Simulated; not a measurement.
# K2Se: relaxation and set-up runs, part 3 of 3

Aim: relax K2Se, then run the references that a scan would need.

DFT PBE, scalar-relativistic, plane waves, PAW. The steps go on from the part before.

### Step 5. The clean substrate in the cell of the map

The input, input.yaml:

```yaml
crystal:
  lattice:
    - [5.4765098157, 0.0, 0.0]
    - [0.0, 7.7449544558, 0.0]
    - [0.0, 0.0, 20.6302184614]
  atoms:
    - { symbol: K, position: [0.0, 0.75, 0.1938903365] }
    - { symbol: K, position: [0.0, 0.25, 0.1938903365] }
    - { symbol: Se, position: [0.5, 0.5, 0.1938903365] }
    - { symbol: K, position: [0.5, 0.2344444135, 0.3213838222] }
    - { symbol: K, position: [0.5, 0.7655555865, 0.3213838222] }
    - { symbol: Se, position: [0.0, 0.0, 0.3155682088] }
basis:
  ecutwfc: 420
kpoints:
  mp_grid: { grid: [5, 4, 1] }
hamiltonian:
  xc: pbe
scf:
  occupations: { method: gaussian, width: 0.05 }
output:
  forces: true
  eigenvalues: true
efield:
  axis: 3
  dipole_correction: true
  ramp_width: 0.04
```

Launch:

```bash
$ dft run input.yaml --threads 1 --pin off --max-ram 3072MiB --backend cpu --events-out ev --progress --plain --runs-dir out
```

Log:

```text
Warning: RAYON_NUM_THREADS=1 ignored (pool sized by the plan → 1); use --threads N
Engine: dft, aarch64-unknown-linux-gnu
Pseudopotentials: kind: paw
Pseudopotential: K, paw, valence charge 9, recommended cutoff 420 eV (normal), K.paw
Pseudopotential: Se, paw, valence charge 16, recommended cutoff 420 eV (normal), Se.paw
Functional definition: PBE
  parameter kappa = 0.804
  parameter beta = 0.06672455060314922
  exchange = pbe_x(kappa = kappa, mu = beta*pi^2/3)
  correlation = pbe_c(beta = beta)
Crystal: 6 atoms, lattice volume = 875.037 Å³
Basis set: ecut = 420 eV, 17079 PW (Γ), exchange–correlation on 80×108×288 points (8 copies of the dense FFT grid, shifted against one another)
Bands: 41, of which v1, the nominal top of the filled ones, is band 34 counted from 1 (33 counted from 0)
Symmetry: 4 space group operations
Space group: Pmm2 (ITA 25), of the structure as read, at distance tolerance 9.6e-5 Å
k-points: 9 of 20
Non-local potential: K, projectors of the file, l = 0: 3, l = 1: 2, l = 2: 2
Non-local potential: Se, projectors of the file, l = 0: 2, l = 1: 2, l = 2: 3, l = 3: 1
PAW form: soft (Blöchl's): semilocal exchange-correlation on the pseudo side does not see the compensation charge
PAW one-centre angular grid: K, 110 points (default); XC on 64 Gauss nodes
PAW one-centre angular grid: Se, 590 points (default); XC on 64 Gauss nodes
Initial density: superposition of atomic densities (neutral atoms: chi_scale 0, normalization atom), corrected by the library's trained network
Initial wavefunctions: pseudopotential atomic-orbital guess
Functional: x = pbe(κ = 0.804, μ = 0.2195149727645171), c = pbe(β = 0.06672455060314922)
SCF iter   1: F=—  HF=-17094.648378 eV  |F-HF|=—  |Δ(HF+E_count)|=         —  Δρ=4.22e-4  dr2=5.03e-3  ethr=1.77e-3  p=0.076 e·Å  D=1.58e-2 V/Å  ΔV_dip=-0.33 eV  dr2_dipole=3.38e-6  V_vac-E_F(+/−)=2.76/3.09 eV  ⟨swp⟩=11.0  Hψ=1893  notcnv=0
efield: sawtooth ramp at fractional position 0.7376 (placed from the atoms, in the widest stretch of the axis that holds none; the zero of the levels goes with the place), width 0.0400; the density the first Hamiltonian is built on has a dipole p = 0.076 e·Å; the dipole correction subtracts the counter field D = 1.58e-2 V/Å, which shifts the + side's vacuum level by -0.33 eV against the − side's; the planar-averaged density in the ramp window peaks in size at 1.9e-6 e/Å³
preconditioner: auto → Resta (q_TF=auto, 1.782 Å⁻¹)  ε∞=1.4  [insulator: Δε(μ)=1.725 eV  Ē_g=12.871 eV  σ=0.050 eV  W_gap=1.00  n_scr=88 (ndim 8)  ℏωp=7.9 eV  f_vac=0.716  D(μ)=0.00/eV (n_scr^D=0)  ε∞_Penn≈1.4  vacuum switching on, ρ_ref=1.2e-2 e/Å³]
SCF iter   2: F=—  HF=-17094.653758 eV  |F-HF|=—  |Δ(HF+E_count)|=   5.38e-3  Δρ=2.75e-4  dr2=1.30e-3  ethr=7.40e-6  p=0.075 e·Å  D=1.55e-2 V/Å  ΔV_dip=-0.32 eV  dr2_dipole=4.74e-6  V_vac-E_F(+/−)=2.72/3.04 eV  ⟨swp⟩=2.1  Hψ=537  notcnv=0  defer=24
SCF iter   3: F=—  HF=-17094.654982 eV  |F-HF|=—  |Δ(HF+E_count)|=   1.22e-3  Δρ=1.15e-4  dr2=2.23e-4  ethr=1.91e-6  p=0.077 e·Å  D=1.60e-2 V/Å  ΔV_dip=-0.33 eV  dr2_dipole=5.49e-7  V_vac-E_F(+/−)=2.70/3.03 eV  ⟨swp⟩=2.0  Hψ=447  notcnv=0  defer=24
SCF iter   4: F=—  HF=-17094.655546 eV  |F-HF|=—  |Δ(HF+E_count)|=   5.64e-4  Δρ=5.01e-5  dr2=5.73e-5  ethr=3.27e-7  p=0.080 e·Å  D=1.65e-2 V/Å  ΔV_dip=-0.34 eV  dr2_dipole=2.39e-6  V_vac-E_F(+/−)=2.67/3.01 eV  ⟨swp⟩=2.0  Hψ=433  notcnv=0  defer=24
SCF iter   5: F=—  HF=-17094.655719 eV  |F-HF|=—  |Δ(HF+E_count)|=   1.73e-4  Δρ=1.62e-5  dr2=7.73e-6  ethr=8.43e-8  p=0.078 e·Å  D=1.62e-2 V/Å  ΔV_dip=-0.33 eV  dr2_dipole=3.08e-7  V_vac-E_F(+/−)=2.67/3.00 eV  ⟨swp⟩=2.9  Hψ=609  notcnv=0  defer=24
SCF iter   6: F=—  HF=-17094.655721 eV  |F-HF|=—  |Δ(HF+E_count)|=   2.20e-6  Δρ=7.55e-6  dr2=1.39e-6  ethr=1.14e-8  p=0.079 e·Å  D=1.64e-2 V/Å  ΔV_dip=-0.34 eV  dr2_dipole=4.97e-8  V_vac-E_F(+/−)=2.66/3.00 eV  ⟨swp⟩=2.0  Hψ=402  notcnv=0  defer=24
SCF iter   7: F=—  HF=-17094.655722 eV  |F-HF|=—  |Δ(HF+E_count)|=   4.68e-7  Δρ=2.38e-6  dr2=1.00e-7  ethr=2.05e-9  p=0.079 e·Å  D=1.63e-2 V/Å  ΔV_dip=-0.34 eV  dr2_dipole=2.29e-9  V_vac-E_F(+/−)=2.66/3.00 eV  ⟨swp⟩=2.0  Hψ=407  notcnv=0  defer=24
SCF iter   8: F=-17094.655722 eV  HF=-17094.655722 eV  |F-HF|=5.52e-9  |Δ(HF+E_count)|=   1.66e-7  Δρ=7.70e-7  dr2=1.21e-8  ethr=1.47e-10  p=0.079 e·Å  D=1.63e-2 V/Å  ΔV_dip=-0.34 eV  dr2_dipole=5.78e-12  V_vac-E_F(+/−)=2.66/3.00 eV  ⟨swp⟩=15.1  Hψ=1607  notcnv=0
SCF 1 converged in 8 iterations: F = -17094.655722 eV  dr2 = 1.21e-8
SCF converged after 8 iterations
Free energy (F): -17094.655722 eV
Harris-Foulkes:  -17094.655722 eV  (|F-HF|=5.52e-9)
Internal energy: -17094.655722 eV  (E = F + TS)
E sigma→0 (E₀):  -17094.655722 eV
Fermi energy:    -1.015914 eV
Dipole field:    D = 0.016317 V/Å  (p = 0.078903 e·Å, saw-weighted, corrected)
Work function:   Φ+ = 2.6645 eV   Φ− = 3.0011 eV
Levels:          The Fermi level and band energies are counted from a zero that moves with the ramp; work functions are not
--- Per-component energies (eV) ---
  E_band       = -1637.534735
  E_kinetic    = 1252.807182
  E_local      = -29039.882270  (includes V_loc(G=0)·N_el)
  E_nonlocal   = -1140.851014
  E_hartree    = 13912.301821
  E_xc         = -749.502219
  E_vxc        = -856.405160  (∫ρ·V_xc dr)
  E_paw        = -6950.121040  (= ΣΔE_a)
  E_vpaw       = 322.167753  (= ΣTr[D̂ρ^β])
  E_aug_tail   = -0.001190  (compensation charges beyond the density's cutoff)
  E_efield     = 0.000644  (sawtooth field / dipole correction)
  E_vefield    = 0.032609  (∫n·V_field dr)
  E_ewald      = 5620.592365
  E_smearing   = -0.000000  (= −TS)
  E_closure    = 0.000000  (closes the sum)
  Σ components = -17094.655722   (vs F -17094.655722, Δ=0.00e0)
--- Forces (eV/Å), atoms counted from 1 ---
  atom   1  K      0.00000000    -0.39068942    -0.21233787
  atom   2  K      0.00000000     0.39068942    -0.21233787
  atom   3  Se     0.00000000     0.00000000     0.40583175
  atom   4  K      0.00000000     0.01328449    -0.00022351
  atom   5  K      0.00000000    -0.01328449    -0.00022351
  atom   6  Se     0.00000000     0.00000000     0.01928233
  max |Σ_I F_I| component: 8.69e-6 eV/Å
--- Band table (eV; the first three rows and the last of 9) ---
  k-point 0: bands = ["-46.9843", "-46.9826", "-46.9818", "-46.9780", "-46.9767", "-46.8148", "-46.8142", "-46.8130", "-46.8116", "-46.8114", "-32.0023", "-31.9818", "-31.8480", "-31.8317", "-15.7051", "-15.5692", "-15.5578", "-15.4933", "-15.4836", "-15.4421", "-15.4068", "-15.3767", "-15.3540", "-15.2951", "-15.2654", "-15.2209", "-12.0160", "-11.7609", "-2.5230", "-2.3013", "-2.2558", "-2.0672", "-2.0110", "-1.9299", "-0.1623", "0.7118", "1.5446", "1.6853", "2.2803", "2.3928", "2.8134"]
  k-point 1: bands = ["-46.9843", "-46.9826", "-46.9818", "-46.9780", "-46.9767", "-46.8148", "-46.8142", "-46.8130", "-46.8116", "-46.8114", "-32.0006", "-31.9836", "-31.8457", "-31.8341", "-15.6822", "-15.5676", "-15.5496", "-15.4796", "-15.4730", "-15.4463", "-15.4266", "-15.3748", "-15.3624", "-15.2908", "-15.2697", "-15.2526", "-12.0087", "-11.7650", "-2.5545", "-2.3419", "-2.2525", "-2.1258", "-1.9392", "-1.9308", "0.1461", "0.8179", "1.5798", "1.8080", "2.0087", "2.4289", "2.5106"]
  k-point 2: bands = ["-46.9843", "-46.9826", "-46.9818", "-46.9780", "-46.9767", "-46.8148", "-46.8142", "-46.8130", "-46.8116", "-46.8114", "-31.9983", "-31.9859", "-31.8404", "-31.8394", "-15.6540", "-15.5783", "-15.5157", "-15.4785", "-15.4742", "-15.4518", "-15.4286", "-15.3994", "-15.3331", "-15.3067", "-15.2812", "-15.2792", "-12.0013", "-11.7694", "-2.5570", "-2.4478", "-2.2491", "-2.0760", "-1.9317", "-1.9316", "0.7270", "0.8411", "1.3426", "1.5339", "2.2437", "2.2749", "2.7734"]
  k-point 8: bands = ["-46.9843", "-46.9826", "-46.9818", "-46.9780", "-46.9767", "-46.8148", "-46.8142", "-46.8130", "-46.8116", "-46.8114", "-31.9975", "-31.9852", "-31.8408", "-31.8398", "-15.6407", "-15.5831", "-15.5511", "-15.5110", "-15.4990", "-15.4593", "-15.4241", "-15.3979", "-15.3022", "-15.2949", "-15.2865", "-15.2861", "-11.9514", "-11.7329", "-2.6345", "-2.4448", "-2.2108", "-2.0745", "-1.9433", "-1.9194", "1.2043", "1.3250", "1.8339", "1.8869", "2.1952", "2.4819", "2.7447"]
```

Run time: 36 s. Hardware: 1 thread of Arm Neoverse V1, shared host; peak memory 0.8 GiB.

From the log: gap on the mesh 1.71 eV; ionisation potential 3.52 eV (top face), 3.86 eV (bottom face); electron affinity 1.81 eV (top face), 2.15 eV (bottom face); dipole along +c 0.079 e·Å per cell.

### Step 6. Results

What follows sums up all 3 parts. Changes of volume or cell count from the first structure of part 1.

| quantity | value |
| --- | --- |
| relaxed cell (conventional) | a = 7.745 Å, b = 7.745 Å, c = 7.745 Å, α = 90.00°, β = 90.00°, γ = 90.00° |
| space group (0.01 Å) | Fm-3m (No. 225) |
| volume | 38.71 Å³/atom |
| formation energy (elements from runs with the same settings, not shown) | -1.11 eV/atom |
| gap on the mesh | 2.09 eV |

**Reading.** Relaxation raised the volume by 2.7 %. PBE usually gives cells somewhat too large.

These are semilocal Kohn-Sham gaps, which aren't the measured quantity. Such gaps usually fall short of the measured ones.
